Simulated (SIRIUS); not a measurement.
Cu in SIRIUS: convergence with k mesh

The system is Cu.

```
Cu
1.0
     0.00000    1.80750    1.80750
     1.80750    0.00000    1.80750
     1.80750    1.80750    0.00000
Cu
1
Direct
  0.00000 0.00000 0.00000
```

* Program: SIRIUS 7.12.0
* Task: single point
* Functional: PBEsol
* Potentials or basis: PseudoDojo 0.4 PBEsol stringent (scalar relativistic)
* Cutoff: 1416 eV
* Density cutoff: 5662 eV
* k mesh: 3 × 3 × 3
* Occupations: fermi-dirac, width 0.05 eV
* Spin: no spin polarisation

These are the settings of the first run; the series varies k mesh, with any setting tied to it.

Hardware: 1 thread of Intel(R) Xeon(R) Platinum 8259CL CPU @ 2.50GHz (Skylake/Cascade Lake) (shared host).

Task: The values tried are 3 × 3 × 3, 5 × 5 × 5, 7 × 7 × 7, 9 × 9 × 9, 11 × 11 × 11, 13 × 13 × 13, 16 × 16 × 16, 20 × 20 × 20, loosest first. From which on does the energy stay within 1 meV/atom of the tightest run that finished?

Result: From 13 × 13 × 13 on.

| k mesh | energy less the tightest run, at zero smearing (meV/atom) | SCF cycles | CPU time (s) | peak memory (GiB) |
| --- | --- | --- | --- | --- |
| 3 × 3 × 3 | -343.77 | 12 | 5 | 0.19 |
| 5 × 5 × 5 | -96.27 | 13 | 8.1 | 0.19 |
| 7 × 7 × 7 | -38.85 | 12 | 12 | 0.19 |
| 9 × 9 × 9 | -12.49 | 12 | 19 | 0.19 |
| 11 × 11 × 11 | -4.74 | 12 | 29 | 0.19 |
| 13 × 13 × 13 | -0.40 | 13 | 44 | 0.25 |
| 16 × 16 × 16 | 0.73 | 12 | 70 | 0.37 |
| 20 × 20 × 20 | 0.00 | 12 | 120 | 0.58 |

Meshes of other sizes hit other points, so gaps and Fermi surfaces needn't settle smoothly. The tightest run that finished is the yardstick and may itself not be fully converged.
